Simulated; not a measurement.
OH on the (111) surface of Si, space group Fd-3m (No. 227), its top face bare, its bottom face closed with Cl (top face towards +c; held atoms: 1, 2, 3, 4, 5, 6, 7, 8), one molecule per 50.9 Å². Starting structure (open bond down, lowest atom O over a top Si site; the molecule's atoms stand last):

```xyz
22
Lattice="7.6672 0.0000 0.0000 -3.8336 6.6400 0.0000 0.0000 0.0000 24.8671" Properties=species:S:1:pos:R:3 pbc="T T T"
Si    3.8336    2.2133   10.0745
Si    1.9168    5.5333   10.0745
Si    0.0000    2.2133   10.0745
Si   -1.9168    5.5333   10.0745
Si    1.9168    3.3200   10.8570
Si    3.8336    0.0000   10.8570
Si   -1.9168    3.3200   10.8570
Si    0.0000    0.0000   10.8570
Si   -1.9168    3.3200   13.2068
Si    0.0000    0.0000   13.2068
Si    1.9168    3.3200   13.2068
Si    3.8336    0.0000   13.2068
Si    3.8336    4.4267   13.8455
Si    5.7504    1.1067   13.8455
Si    0.0000    4.4267   13.8455
Si    1.9168    1.1067   13.8455
Cl    3.8336    2.2133    8.0002
Cl    1.9168    5.5333    8.0002
Cl    0.0000    2.2133    8.0002
Cl   -1.9168    5.5333    8.0002
O     1.9168    1.1067   15.9255
H     1.8157    1.4937   16.8055
```

Level of theory: DFT PBE+D3(BJ), scalar-relativistic, plane waves, PAW. Settings: cutoff 420 eV, Γ-centred mesh 3×3×1 on the computed 22-atom cell, Gaussian smearing of 0.05 eV; collinear spin. The cell repeats along c with a dipole correction in the vacuum.

E_ads is per molecule, from the clean relaxed slab and the free relaxed molecule; negative means bound; no zero-point or thermal terms, forces under 0.04 eV/Å, and the free molecule is spin-polarised where open-shell. Heights count from the highest slab atom.

**Question.** What does it relax to?

**Answer.** E_ads = -5.28 eV; the molecule stays whole. Final structure after 13 steps:

```yaml
crystal:
  lattice:
    - [7.66719, 0.00000, 0.00000]
    - [-3.83359, 6.63998, 0.00000]
    - [0.00000, 0.00000, 24.86715]
  atoms:
    - { symbol: Si, position: [0.66667, 0.33333, 0.40513] }
    - { symbol: Si, position: [0.66667, 0.83333, 0.40513] }
    - { symbol: Si, position: [0.16667, 0.33333, 0.40513] }
    - { symbol: Si, position: [0.16667, 0.83333, 0.40513] }
    - { symbol: Si, position: [0.50000, 0.50000, 0.43660] }
    - { symbol: Si, position: [0.50000, 0.00000, 0.43660] }
    - { symbol: Si, position: [0.00000, 0.50000, 0.43660] }
    - { symbol: Si, position: [0.00000, 0.00000, 0.43660] }
    - { symbol: Si, position: [0.00051, 0.49985, 0.53162] }
    - { symbol: Si, position: [0.00283, 0.00031, 0.53130] }
    - { symbol: Si, position: [0.50057, 0.49808, 0.53127] }
    - { symbol: Si, position: [0.50108, 0.99935, 0.53162] }
    - { symbol: Si, position: [0.83384, 0.66701, 0.56003] }
    - { symbol: Si, position: [0.83494, 0.16594, 0.55990] }
    - { symbol: Si, position: [0.33445, 0.66548, 0.55988] }
    - { symbol: Si, position: [0.33549, 0.16562, 0.56322] }
    - { symbol: Cl, position: [0.66690, 0.33323, 0.32178] }
    - { symbol: Cl, position: [0.66696, 0.83358, 0.32196] }
    - { symbol: Cl, position: [0.16693, 0.33356, 0.32178] }
    - { symbol: Cl, position: [0.16703, 0.83323, 0.32178] }
    - { symbol: O, position: [0.34330, 0.15869, 0.63058] }
    - { symbol: H, position: [0.28353, 0.22677, 0.64938] }
```

Each end is the local minimum that its start leads to. This ideal cut of an insulator has dangling bonds and is metallic here; real surfaces reconstruct or are passivated, and bind more weakly.

Spin polarisation was left out for Si4Cl (a zero moment there is imposed), and a magnetic state may lie lower. An atom lies near a switch of its D3 coefficient C6 between reference coordination numbers, so the dispersion energy changes steeply there and can make or shift the minimum.

Wall times, where recorded: PBE+D3(BJ) cell relaxation (2 atoms), 4.2 s on 2 threads; PBE+D3(BJ) single point (3 runs, 2 to 22 atoms), 19 to 58 s each on 4 threads; PBE+D3(BJ) relaxation (3 runs, 20 to 22 atoms), 30 s to 22 min each on 4 threads. They ran on various AMD EPYC, Arm Neoverse and Intel Xeon processors. Launch command of the longest: `dft run input.yaml --threads 4 --pin off --max-ram 10240MiB --backend cpu --events-out ev --progress --plain --runs-dir out`. This isn't a like-for-like benchmark. The hosts were shared with other jobs. The program was a development build.
